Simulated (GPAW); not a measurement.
Runs of GPAW 26.7.0 on Ru. Symmetry: P6_3/mmc, No. 194, hexagonal system. The conventional cell has a = 2.706 Å, b = 2.706 Å, c = 4.282 Å, α = 90.00°, β = 90.00°, γ = 120.00°. Ru (site symmetry -6m2) has 12 Ru at 2.65 to 2.71 Å as nearest neighbours. 

```csv
task,level,potentials or basis,spin,cell,band path,band points,spin axis theta (degrees),spin axis phi (degrees),optimizer,pressure (GPa)
band structure,revPBE,"the program's PAW data sets (release 1.2.1) made for this functional, pw","SOC, no magnetisation",as given,"GMKGALHA,LM,KH",60,0,0,-,6.8
relaxation of cell and atoms,r2SCAN,"GPAW PAW data sets (gpaw-data 1.2.1), pw",off,relaxed to -1 GPa,-,-,-,-,BFGS,-1.1
band structure,r4SCAN,"GPAW PAW data sets (gpaw-data 1.2.1), pw","SOC, no magnetisation",as given,"GMKGALHA,LM,KH",100,90,45,-,-3.2
band structure,TASK,"GPAW PAW data sets (gpaw-data 1.2.1), pw","SOC, no magnetisation",as given,"GMKGALHA,LM,KH",80,54.7,45,-,(a)
```

Alike in all rows: k mesh 8 × 8 × 5; cutoff (eV) 600; smearing fermi-dirac 0.05 eV.

Problem. Fill in the values left out.

Solution. (a) -0.6.

Caveats: spin-orbit coupling was added after a scalar SCF, so levels and gaps hold it while energy, forces, pressure and moments don't (some runs); the PAW data sets were made with another functional, which shifts forces and pressure a little (some runs); the real-space grid changes only in steps as the cell moves (some runs).

Runs at the PBE level aren't shown here.

Wall times with 2 atoms in the input: revPBE band structure, 26 s; r4SCAN band structure, 81 s; TASK band structure, 96 s; r2SCAN cell relaxation, 3.5 min. They ran on one thread of Arm Neoverse V1 or Arm Neoverse V2. This isn't a like-for-like benchmark. The hosts were shared with other jobs, which can slow a run.
